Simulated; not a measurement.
The system is TiAs.

```
As Ti
1.0
     3.68019    0.00000    0.00000
    -1.84009    3.18714    0.00000
     0.00000    0.00000    6.02367
As Ti
2 2
Direct
  0.33333 0.66667 0.25000
  0.66667 0.33333 0.75000
  0.00000 0.00000 0.00000
  0.00000 0.00000 0.50000
```

The cell is a database's computed one.

| Item | Value |
| --- | --- |
| Program | unnamed code |
| Task | relaxation of cell and atoms |
| Functional | PBE |
| Potentials or basis | built-in PAW |
| Cutoff | 420 eV (not typed: the program's choice for these potentials) |
| k mesh | 8 × 8 × 5 |
| Occupations | fermi-dirac, width 0.05 eV |
| Spin | no spin polarisation |

At the start: volume 17.66 Å³/atom.

Problem. Where does the relaxation end?

Solution. It ends after 5 steps and the volume is 17.77 Å³/atom (+0.6 %); space group P6_3/mmc (No. 194, to 0.05 Å).

The path:
```tsv
step	energy change (eV)	largest force (eV/Å)	volume (Å³)
1	0.0000	0.0000	70.65
2	-0.0073	0.0000	71.46
3	-0.0081	0.0000	71.13
4	-0.0081	0.0000	71.07
5	-0.0082	0.0000	71.07
```

Final structure:
```yaml
crystal:
  lattice:
    - [3.65650, 0.00000, 0.00000]
    - [-1.82825, 3.16662, 0.00000]
    - [0.00000, 0.00000, 6.13754]
  atoms:
    - { symbol: As, position: [0.33333, 0.66667, 0.25000] }
    - { symbol: As, position: [0.66667, 0.33333, 0.75000] }
    - { symbol: Ti, position: [0.00000, 0.00000, 0.00000] }
    - { symbol: Ti, position: [0.00000, 0.00000, 0.50000] }
```

Caveat: the plane-wave basis is chosen anew once the cell has moved, so the energies of steps on either side of that aren't comparable.

The PBE cell relaxation behind this (4 atoms in its input) took 9.7 s of wall time on 2 threads of AMD EPYC 7R43 (Zen 3), with a peak memory of 0.46 GiB. Launch command: `dft run input.yaml --threads 2 --pin off --max-ram 5632MiB --backend cpu --events-out ev --progress --plain --runs-dir out`. The host was shared with other jobs. The program was a development build.
